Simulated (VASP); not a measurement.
# MgF2 (Pa-3) in VASP: settings compared

Aim: see how the results for MgF2 move with the level of theory and the settings. Levels: PBEsol, r2SCAN, TB-mBJ. Tasks: band structure.

Everything below comes from runs of VASP 6.6.1. Logs are shortened: lines on timing, memory, paths and dates and some standing lists are left out, and cuts for length are marked.

### 1 Starting point

Symmetry: Pa-3, No. 205, cubic system. The conventional cell has a = 4.937 Å, b = 4.937 Å, c = 4.937 Å, α = 90.00°, β = 90.00°, γ = 90.00°. Mg (site symmetry -3) is surrounded by 6 F at 2.02 Å. Around F (site symmetry 3) lie 3 Mg at 2.02 Å.

The cell comes from a database or a generator and needn't be the stable form of this composition.

### 2 Band structure, PBEsol

File POSCAR:

```
MgF2
1.0
    4.9368700000      0.0000000000      0.0000000000
    0.0000000000      4.9368700000      0.0000000000
    0.0000000000      0.0000000000      4.9368700000
Mg F
4 8
Direct
    0.0000000000      0.5000000000      0.5000000000
    0.5000000000      0.5000000000      0.0000000000
    0.5000000000      0.0000000000      0.5000000000
    0.0000000000      1.0000000000      0.0000000000
    0.3404000000      0.1596000000      0.8404000000
    0.1596000000      0.8404000000      0.3404000000
    0.8404000000      0.3404000000      0.1596000000
    0.6596000000      0.6596000000      0.6596000000
    0.3404000000      0.3404000000      0.3404000000
    0.1596000000      0.6596000000      0.8404000000
    0.8404000000      0.1596000000      0.6596000000
    0.6596000000      0.8404000000      0.1596000000
```

File INCAR.step1:

```
SYSTEM = MgF2
PREC = Accurate
ENCUT = 520
EDIFF = 1E-6
ISMEAR = 0
SIGMA = 0.02
LREAL = .FALSE.
LASPH = .TRUE.
NELM = 100
ALGO = Normal
ISIF = 2
LWAVE = .FALSE.
LCHARG = .TRUE.
GGA = PS
NBANDS = 44
```

File KPOINTS.step1:

```
regular mesh
0
G
  4 4 4
  0 0 0
```

File INCAR.step2:

```
SYSTEM = MgF2
PREC = Accurate
ENCUT = 520
EDIFF = 1E-6
ISMEAR = 0
SIGMA = 0.05
LREAL = .FALSE.
LASPH = .TRUE.
NELM = 100
ALGO = Normal
ISIF = 2
LWAVE = .FALSE.
LCHARG = .FALSE.
GGA = PS
NBANDS = 44
ICHARG = 11
```

File KPOINTS.step2:

```
path GXMGRX,MR
15
line-mode
reciprocal
 0.0000000000  0.0000000000  0.0000000000  G
 0.0000000000  0.5000000000  0.0000000000  X

 0.0000000000  0.5000000000  0.0000000000  X
 0.5000000000  0.5000000000  0.0000000000  M

 0.5000000000  0.5000000000  0.0000000000  M
 0.0000000000  0.0000000000  0.0000000000  G

 0.0000000000  0.0000000000  0.0000000000  G
 0.5000000000  0.5000000000  0.5000000000  R

 0.5000000000  0.5000000000  0.5000000000  R
 0.0000000000  0.5000000000  0.0000000000  X

 0.5000000000  0.5000000000  0.0000000000  M
 0.5000000000  0.5000000000  0.5000000000  R
```

Potentials or basis: VASP PAW PBE potentials, release 64 (Mg, F).

Command:

```sh
$ cat potpaw_PBE.64/Mg/POTCAR potpaw_PBE.64/F/POTCAR > POTCAR
$ cp INCAR.step1 INCAR
$ cp KPOINTS.step1 KPOINTS
$ mpirun -np 1 vasp_std > vasp.out
$ cp INCAR.step2 INCAR
$ cp KPOINTS.step2 KPOINTS
$ mpirun -np 1 vasp_std > vasp.out
```

OUTCAR:

```text
SYSTEM = MgF2
   PREC = Accurate
   ENCUT = 520
   EDIFF = 1E-6
   ISMEAR = 0
   LREAL = .FALSE.
   LASPH = .TRUE.
   NELM = 100
   ISIF = 2
   GGA = PS
   ICHARG = 11

 ion  position               nearest neighbor table
   1  0.000  0.500  0.500-   6 2.02   7 2.02   8 2.02   9 2.02  10 2.02  11 2.02   2 3.49   3 3.49
                             4 3.49   2 3.49   4 3.49   3 3.49   4 3.49   4 3.49   2 3.49   3 3.49
   2  0.500  0.500  0.000-   5 2.02   7 2.02   8 2.02   9 2.02  10 2.02  12 2.02   1 3.49   3 3.49
                             4 3.49   1 3.49   3 3.49   3 3.49   4 3.49   3 3.49   1 3.49   4 3.49
   3  0.500  0.000  0.500-   5 2.02   6 2.02   8 2.02   9 2.02  11 2.02  12 2.02   1 3.49   2 3.49
                             4 3.49   2 3.49   4 3.49   1 3.49   2 3.49   2 3.49   1 3.49   4 3.49
   4  0.000  0.000  0.000-   5 2.02   6 2.02   7 2.02  10 2.02  11 2.02  12 2.02   1 3.49   2 3.49
                             3 3.49   1 3.49   3 3.49   1 3.49   2 3.49   1 3.49   2 3.49   3 3.49
   5  0.340  0.160  0.840-   2 2.02   3 2.02   4 2.02
   6  0.160  0.840  0.340-   1 2.02   3 2.02   4 2.02
   7  0.840  0.340  0.160-   1 2.02   2 2.02   4 2.02
   8  0.660  0.660  0.660-   1 2.02   2 2.02   3 2.02
   9  0.340  0.340  0.340-   1 2.02   2 2.02   3 2.02
  10  0.160  0.660  0.840-   1 2.02   2 2.02   4 2.02
  11  0.840  0.160  0.660-   1 2.02   3 2.02   4 2.02
  12  0.660  0.840  0.160-   2 2.02   3 2.02   4 2.02

  LATTYP: Found a simple cubic cell.
 ALAT       =     4.9368700000

  Lattice vectors:

 A1 = (   4.9368700000,   0.0000000000,   0.0000000000)
 A2 = (   0.0000000000,   4.9368700000,   0.0000000000)
 A3 = (   0.0000000000,   0.0000000000,   4.9368700000)

Analysis of symmetry for initial positions (statically):
=====================================================================
 Subroutine PRICEL returns:
 Original cell was already a primitive cell.

 Routine SETGRP: Setting up the symmetry group for a
 simple cubic supercell.

 Subroutine GETGRP returns: Found 24 space group operations
 (whereof  6 operations were pure point group operations)
 out of a pool of 48 trial point group operations.

The static configuration has the point symmetry S_6 .
 The point group associated with its full space group is T_h .

Analysis of symmetry for dynamics (positions and initial velocities):
=====================================================================
 Subroutine PRICEL returns:
 Original cell was already a primitive cell.

 Routine SETGRP: Setting up the symmetry group for a
 simple cubic supercell.

 Subroutine GETGRP returns: Found 24 space group operations
 (whereof  6 operations were pure point group operations)
 out of a pool of 48 trial point group operations.

The dynamic configuration has the point symmetry S_6 .
 The point group associated with its full space group is T_h .

 Subroutine INISYM returns: Found 24 space group operations
 (whereof  6 operations are pure point group operations),
 and found     1 'primitive' translations

----------------------------------------------------------------------------------------

                                     Primitive cell

  volume of cell :     120.3248

  direct lattice vectors                    reciprocal lattice vectors
     4.936870000  0.000000000  0.000000000     0.202557491  0.000000000  0.000000000
     0.000000000  4.936870000  0.000000000     0.000000000  0.202557491  0.000000000
     0.000000000  0.000000000  4.936870000     0.000000000  0.000000000  0.202557491

  length of vectors
     4.936870000  4.936870000  4.936870000     0.202557491  0.202557491  0.202557491

  position of ions in fractional coordinates (direct lattice)
     0.000000000  0.500000000  0.500000000
     0.500000000  0.500000000  0.000000000
     0.500000000  0.000000000  0.500000000
     0.000000000  0.000000000  0.000000000
     0.340400000  0.159600000  0.840400000
     0.159600000  0.840400000  0.340400000
     0.840400000  0.340400000  0.159600000
     0.659600000  0.659600000  0.659600000
     0.340400000  0.340400000  0.340400000
     0.159600000  0.659600000  0.840400000
     0.840400000  0.159600000  0.659600000
     0.659600000  0.840400000  0.159600000

  ion indices of the primitive-cell ions
   primitive index   ion index
                 1           1
                 2           2
                 3           3
                 4           4
                 5           5
                 6           6
                 7           7
                 8           8
                 9           9
                10          10
                11          11
                12          12

----------------------------------------------------------------------------------------

 KPOINTS: path GXMGRX,MR

Interpolating k-points between supplied coordinates.

 Line segments in fractional coordinates (reciprocal lattice):
    0.000000  0.000000  0.000000  ...  0.000000  0.500000  0.000000
[... 38 lines left out ...]
   EDIFF  = 0.1E-05   stopping-criterion for ELM
   LREAL  =      F    real-space projection
   EDIFFG = 0.1E-04   stopping-criterion for IOM
   NSW    =      0    number of steps for IOM
   IBRION =     -1    ionic relax: 0-MD 1-quasi-New 2-CG
   NFREE  =      0    steps in history (QN), initial steepest desc. (CG)
   ISIF   =      2    stress and relaxation
   ISYM   =      2    0-nonsym 1-usesym 2-fastsym
   POTIM  = 0.5000    time-step for ionic-motion
   TEBEG  =    0.0;   TEEND  =   0.0 temperature during run
   PSTRESS=    0.0 pullay stress
   NELECT =      64.0000    total number of electrons
   NUPDOWN=      -1.0000    fix difference up-down
   EMIN   =  10.00;   EMAX   =-10.00  energy-range for DOS
   EFERMI =   0.00;   METHOD = LEGACY
   ISMEAR =     0;   SIGMA  =   0.05  broadening in eV -4-tet -1-fermi 0-gaus
   EFERMI_NEDOS =   21; number of points for ismear=-14 and -15
   IALGO  =     38    algorithm
   IMIX   =      4    mixing-type and parameters
     AMIX     =   0.40;   BMIX     =  1.00
     AMIX_MAG =   1.60;   BMIX_MAG =  1.00
  volume/ion in A,a.u.               =      10.03        67.67
  Fermi-wavevector in a.u.,A,eV,Ry     =   1.326426  2.506582 23.938183  1.759407
  Thomas-Fermi vector in A             =   2.455814
   LORBIT       =      0    0 simple, 1 ext, 2 COOP (PROOUT), +10 PAW based schemes
   GGA     = PS    functional components
   LHFCALC =     F    Hartree Fock is set to
   AEXX    =    0.0000 exact exchange contribution
   IVDW    =     0    specifies the selected vdW correction
   LEPSILON=     F    determine dielectric tensor
   LRPA    =     F    only Hartree local field effects (RPA)
 non-spin polarized calculation
 Gauss-broadening in eV      SIGMA  =   0.05
  energy-cutoff  :      520.00
  volume of cell :      120.32
 maximum number of plane-waves:      3258
 NGX is ok and might be reduce to    40

 number of electron      63.9999987 magnetization

 Free energy of the ion-electron system (eV)
  ---------------------------------------------------
  ext. energy  EPLUGINS =         0.00000000
  ---------------------------------------------------
  free energy    TOTEN  =       -64.52501924 eV

  energy without entropy =      -64.52501924  energy(sigma->0) =      -64.52501924

 E-fermi :  -0.2881     XC(G=0): -10.5300

 val. band max:       -0.5245162291   @ k =   0.0000   0.0000   0.0000
 cond. band min:       6.3367313063   @ k =   0.0000   0.0000   0.0000
 fundamental gap:      6.8612475354
 Fermi energy:        -0.2881290462

 k-point     1 :       0.0000    0.0000    0.0000
  band No.  band energies     occupation
      1     -21.3351      2.00000
      2     -20.5101      2.00000
      3     -20.5101      2.00000
      4     -20.5101      2.00000
      5     -20.2932      2.00000
      6     -20.2932      2.00000
[... 36 lines left out ...]
     43      14.5880      0.00000
     44      14.5885      0.00000
[... 1040 lines left out ...]
      4     -20.5150      2.00000
      5     -20.3211      2.00000
      6     -20.3211      2.00000
[... 36 lines left out ...]
     43      14.6085      0.00000
     44      14.6086      0.00000

 [... further k-points ...]

------------------------ aborting loop because EDIFF is reached ----------------------------------------

  FORCE on cell =-STRESS in cart. coord.  units (eV):
  Direction    XX          YY          ZZ          XY          YZ          ZX
  --------------------------------------------------------------------------------------
  -------------------------------------------------------------------------------------
  Total        0.3244556      0.3244556      0.3244556      0.0000000      0.0000000     -0.0000000
  in kB        4.3202694      4.3202694      4.3202694      0.0000000      0.0000000     -0.0000000
  external PRESSURE =       4.3202694 kB  Pullay stress =       0.0000000 kB

 VOLUME and BASIS-vectors are now :
 -----------------------------------------------------------------------------
  energy-cutoff  :      520.00
  volume of cell :      120.32
      direct lattice vectors                 reciprocal lattice vectors
     4.936870000  0.000000000  0.000000000     0.202557491  0.000000000  0.000000000
     0.000000000  4.936870000  0.000000000     0.000000000  0.202557491  0.000000000
     0.000000000  0.000000000  4.936870000     0.000000000  0.000000000  0.202557491

 POSITION                                       TOTAL-FORCE (eV/Angst)
 -----------------------------------------------------------------------------------
      0.00000      2.46843      2.46843         0.000000     -0.000000     -0.000000
      2.46843      2.46843      0.00000         0.000000     -0.000000     -0.000000
      2.46843      0.00000      2.46843         0.000000     -0.000000     -0.000000
      0.00000      0.00000      0.00000         0.000000     -0.000000     -0.000000
      1.68051      0.78792      4.14895        -0.001472      0.001472     -0.001472
      0.78792      4.14895      1.68051         0.001472     -0.001472     -0.001472
      4.14895      1.68051      0.78792        -0.001472     -0.001472      0.001472
      3.25636      3.25636      3.25636         0.001472      0.001472      0.001472
      1.68051      1.68051      1.68051        -0.001472     -0.001472     -0.001472
      0.78792      3.25636      4.14895         0.001472      0.001472     -0.001472
      4.14895      0.78792      3.25636        -0.001472      0.001472      0.001472
      3.25636      4.14895      0.78792         0.001472     -0.001472      0.001472
 -----------------------------------------------------------------------------------
    total drift:                                0.000000     -0.000000      0.000000

  FREE ENERGIE OF THE ION-ELECTRON SYSTEM (eV)
  ---------------------------------------------------
  free  energy   TOTEN  =       -64.5250192374 eV

  energy  without entropy=      -64.5250192374  energy(sigma->0) =      -64.52501924
```

It took 2.7 min on 1 thread of AMD EPYC 9R45 (Zen 5), shared host; peak memory 0.42 GiB.

Results:

```yaml
Band_gap_on_the_k_mesh: 6.86 eV, direct
Band_gap_along_the_path: 6.86 eV, direct
```

Levels at the corners of the path, in eV from the valence-band top:
| point | band 30 | band 31 | band 32 | band 33 | band 34 | band 35 |
| --- | --- | --- | --- | --- | --- | --- |
| Γ | 0.00 | 0.00 | 0.00 | 6.86 | 12.54 | 12.54 |
| X | -0.30 | -0.06 | -0.06 | 9.16 | 9.16 | 12.91 |
| X | -0.30 | -0.06 | -0.06 | 9.16 | 9.16 | 12.91 |
| M | -0.28 | -0.28 | -0.28 | 10.73 | 10.73 | 10.73 |
| M | -0.28 | -0.28 | -0.28 | 10.73 | 10.73 | 10.73 |
| Γ | 0.00 | 0.00 | 0.00 | 6.86 | 12.54 | 12.54 |
| Γ | 0.00 | 0.00 | 0.00 | 6.86 | 12.54 | 12.54 |
| R | -0.51 | -0.51 | -0.51 | 11.86 | 11.86 | 11.86 |
| R | -0.51 | -0.51 | -0.51 | 11.86 | 11.86 | 11.86 |
| X | -0.30 | -0.06 | -0.06 | 9.16 | 9.16 | 12.91 |
| M | -0.28 | -0.28 | -0.28 | 10.73 | 10.73 | 10.73 |
| R | -0.51 | -0.51 | -0.51 | 11.86 | 11.86 | 11.86 |

Caveat: the log is that of the step along the path at fixed density, whose energy, stress, charges and moments have no meaning; the PAW data sets were made with another functional, which shifts forces and pressure a little.

### 3 Band structure, r2SCAN

File INCAR:

```
SYSTEM = MgF2
PREC = Accurate
ENCUT = 520
EDIFF = 1E-6
ISMEAR = 0
SIGMA = 0.02
LREAL = .FALSE.
LASPH = .TRUE.
NELM = 100
ALGO = Normal
ISIF = 2
LWAVE = .FALSE.
LCHARG = .FALSE.
METAGGA = R2SCAN
LMIXTAU = .TRUE.
NBANDS = 44
```

File KPOINTS:

```
regular mesh
0
G
  4 4 4
  0 0 0
```

POSCAR is that of step 2.

File KPOINTS_OPT:

```
path GXMGRX,MR
15
line-mode
reciprocal
 0.0000000000  0.0000000000  0.0000000000  G
 0.0000000000  0.5000000000  0.0000000000  X

 0.0000000000  0.5000000000  0.0000000000  X
 0.5000000000  0.5000000000  0.0000000000  M

 0.5000000000  0.5000000000  0.0000000000  M
 0.0000000000  0.0000000000  0.0000000000  G

 0.0000000000  0.0000000000  0.0000000000  G
 0.5000000000  0.5000000000  0.5000000000  R

 0.5000000000  0.5000000000  0.5000000000  R
 0.0000000000  0.5000000000  0.0000000000  X

 0.5000000000  0.5000000000  0.0000000000  M
 0.5000000000  0.5000000000  0.5000000000  R
```

Potentials or basis: VASP PAW PBE potentials, release 64 (Mg, F).

Command:

```sh
$ cat potpaw_PBE.64/Mg/POTCAR potpaw_PBE.64/F/POTCAR > POTCAR
$ mpirun -np 1 vasp_std > vasp.out
```

Run time: 9.8 min. Hardware: 1 thread of AMD EPYC 9R45 (Zen 5), shared host; peak memory 0.26 GiB.

The run converged. Its results:

- Free energy: -86.9656 eV
- Pressure: -1.4 GPa
- Largest force: 0.008 eV/Å
- Band gap on the k mesh: 7.98 eV, direct
- Band gap along the path: 7.98 eV, direct

Forces on the atoms (eV/Å):
```
Mg   0.000  0.000  0.000
Mg   0.000  0.000  0.000
Mg   0.000  0.000  0.000
Mg   0.000  0.000  0.000
F    0.005 -0.005  0.005
F   -0.005  0.005  0.005
F    0.005  0.005 -0.005
F   -0.005 -0.005 -0.005
F    0.005  0.005  0.005
F   -0.005 -0.005  0.005
F    0.005 -0.005 -0.005
F   -0.005  0.005 -0.005
```

Levels at the corners of the path, in eV from the valence-band top:
| point | band 28 | band 29 | band 30 | band 31 | band 32 | band 33 | band 34 | band 35 | band 36 | band 37 |
| --- | --- | --- | --- | --- | --- | --- | --- | --- | --- | --- |
| Γ | -0.86 | -0.30 | 0.00 | 0.00 | 0.00 | 7.98 | 13.78 | 13.78 | 13.78 | 14.84 |
| X | -0.70 | -0.30 | -0.30 | -0.07 | -0.07 | 10.30 | 10.30 | 14.20 | 14.20 | 14.83 |
| X | -0.70 | -0.30 | -0.30 | -0.07 | -0.07 | 10.30 | 10.30 | 14.20 | 14.20 | 14.83 |
| M | -0.89 | -0.28 | -0.28 | -0.28 | -0.28 | 11.91 | 11.91 | 11.91 | 11.91 | 14.81 |
| M | -0.89 | -0.28 | -0.28 | -0.28 | -0.28 | 11.91 | 11.91 | 11.91 | 11.91 | 14.81 |
| Γ | -0.86 | -0.30 | 0.00 | 0.00 | 0.00 | 7.98 | 13.78 | 13.78 | 13.78 | 14.84 |
| Γ | -0.86 | -0.30 | 0.00 | 0.00 | 0.00 | 7.98 | 13.78 | 13.78 | 13.78 | 14.84 |
| R | -0.97 | -0.51 | -0.51 | -0.51 | -0.51 | 13.05 | 13.05 | 13.05 | 13.05 | 13.19 |
| R | -0.97 | -0.51 | -0.51 | -0.51 | -0.51 | 13.05 | 13.05 | 13.05 | 13.05 | 13.19 |
| X | -0.70 | -0.30 | -0.30 | -0.07 | -0.07 | 10.30 | 10.30 | 14.20 | 14.20 | 14.83 |
| M | -0.89 | -0.28 | -0.28 | -0.28 | -0.28 | 11.91 | 11.91 | 11.91 | 11.91 | 14.81 |
| R | -0.97 | -0.51 | -0.51 | -0.51 | -0.51 | 13.05 | 13.05 | 13.05 | 13.05 | 13.19 |

Caveat: the PAW data sets were made with another functional, which shifts forces and pressure a little. r2SCAN opens gaps a little over a GGA but as a rule still falls short of measured ones.

### 4 Band structure, TB-mBJ

POSCAR is that of step 3.

File INCAR.step1:

```
SYSTEM = MgF2
PREC = Accurate
ENCUT = 520
EDIFF = 1E-5
ISMEAR = 0
SIGMA = 0.02
LREAL = .FALSE.
LASPH = .TRUE.
NELM = 100
ALGO = Normal
ISIF = 2
LWAVE = .TRUE.
LCHARG = .FALSE.
NBANDS = 44
GGA = PE
```

File INCAR.step2:

```
SYSTEM = MgF2
PREC = Accurate
ENCUT = 520
EDIFF = 1E-6
ISMEAR = 0
SIGMA = 0.02
LREAL = .FALSE.
LASPH = .TRUE.
NELM = 100
ALGO = Normal
ISIF = 2
LWAVE = .FALSE.
LCHARG = .FALSE.
METAGGA = MBJ
NBANDS = 44
ISTART = 1
```

KPOINTS is that of step 3.

KPOINTS_OPT is that of step 3.

Command:

```sh
$ cat potpaw_PBE.64/Mg/POTCAR potpaw_PBE.64/F/POTCAR > POTCAR
$ cp INCAR.step1 INCAR
$ mpirun -np 1 vasp_std > vasp.out
$ cp INCAR.step2 INCAR
$ mpirun -np 1 vasp_std > vasp.out
```

Run time: 5.9 min. Hardware: 1 thread of AMD EPYC 9R45 (Zen 5), shared host; peak memory 0.27 GiB.

It converged, with:

| Property | Result |
| --- | --- |
| Band gap on the k mesh | 10.56 eV, direct |
| Band gap along the path | 10.56 eV, direct |

Levels at the corners of the path, in eV from the valence-band top:
```csv
point,band 28,band 29,band 30,band 31,band 32,band 33,band 34,band 35,band 36,band 37
Γ,-0.69,-0.24,0.00,0.00,0.00,10.56,16.34,16.34,16.34,17.27
X,-0.55,-0.26,-0.26,-0.05,-0.05,12.71,12.71,16.72,16.72,17.58
X,-0.55,-0.26,-0.26,-0.05,-0.05,12.71,12.71,16.72,16.72,17.58
M,-0.76,-0.23,-0.23,-0.23,-0.23,14.34,14.34,14.34,14.34,17.57
M,-0.76,-0.23,-0.23,-0.23,-0.23,14.34,14.34,14.34,14.34,17.57
Γ,-0.69,-0.24,0.00,0.00,0.00,10.56,16.34,16.34,16.34,17.27
Γ,-0.69,-0.24,0.00,0.00,0.00,10.56,16.34,16.34,16.34,17.27
R,-0.79,-0.40,-0.40,-0.40,-0.40,15.61,15.61,15.61,15.61,15.63
R,-0.79,-0.40,-0.40,-0.40,-0.40,15.61,15.61,15.61,15.61,15.63
X,-0.55,-0.26,-0.26,-0.05,-0.05,12.71,12.71,16.72,16.72,17.58
M,-0.76,-0.23,-0.23,-0.23,-0.23,14.34,14.34,14.34,14.34,17.57
R,-0.79,-0.40,-0.40,-0.40,-0.40,15.61,15.61,15.61,15.61,15.63
```

Caveat: the PAW data sets were made with another functional, which shifts forces and pressure a little.

### 5 Summary

| level | gap on the mesh (eV) |
| --- | --- |
| PBEsol | 6.86 |
| r2SCAN | 7.98 |
| TB-mBJ | 10.56 |

Alike in all rows: task band structure; potentials or basis VASP PAW PBE potentials, release 64 (Mg, F); no spin polarisation; cell as given; k mesh 4 × 4 × 4; cutoff (eV) 520; smearing gaussian 0.02 eV.

On the cell as given the gap runs from 6.86 eV (PBEsol) to 10.56 eV (TB-mBJ).

Caveats: the PAW data sets were made with another functional, which shifts forces and pressure a little.

Absolute energies hang on the potentials; compare differences alone.
